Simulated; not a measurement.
**FeSe (P6_3/mmc): electronic heat capacity from the density of states**

Level of theory: DFT PBE, scalar-relativistic, plane waves, PAW.

Plane waves to 420 eV, a k mesh through Γ of 15×15×8 on the computed 4-atom cell and Gaussian smearing (0.10 eV); collinear spin from starting moments 2.49 2.49 0 0 μB.

Relaxed cell: P6_3/mmc, a = 3.827 Å, b = 3.827 Å, c = 5.018 Å, α = 90.00°, β = 90.00°, γ = 120.00°, 4 atoms in the primitive cell. Whether it is the stable form of this composition wasn't checked.

The density of states at the Fermi level is 4.019 states/eV in the cell of 4 atoms (2 formula units; both spins, tetrahedra on a 23×23×12 mesh). The run ends with a moment of 4.63 μB a cell (largest on a site 2.27 μB), and the figure is for this state; a paramagnetic sample can have a quite different one. Another magnetic order, if the compound takes it, can change N(E_F) and the shape of the cell a good deal, and may open a gap, where γ is close to zero.

Problem. What Sommerfeld coefficient does this give?

Solution. Per formula unit N(E_F) = 2.010 states/eV. γ = (π²/3) k_B² N(E_F) N_A = 2.357 mJ/(mol K²) per state/eV, so γ = 4.7 mJ/(mol K²), a mole of formula units. This is the bare band result: a measured γ of the same phase and magnetic order is as a rule larger by a factor 1 + λ from phonons and spin fluctuations. N(E_F) at one energy is sensitive to the mesh where the density of states has sharp peaks.

Moments started parallel, and an antiferromagnetic order may lie lower.

Only this magnetic start was tried.

Cost: 1 run of about 2.2 core-minutes, on Arm Neoverse V1 (shared hosts).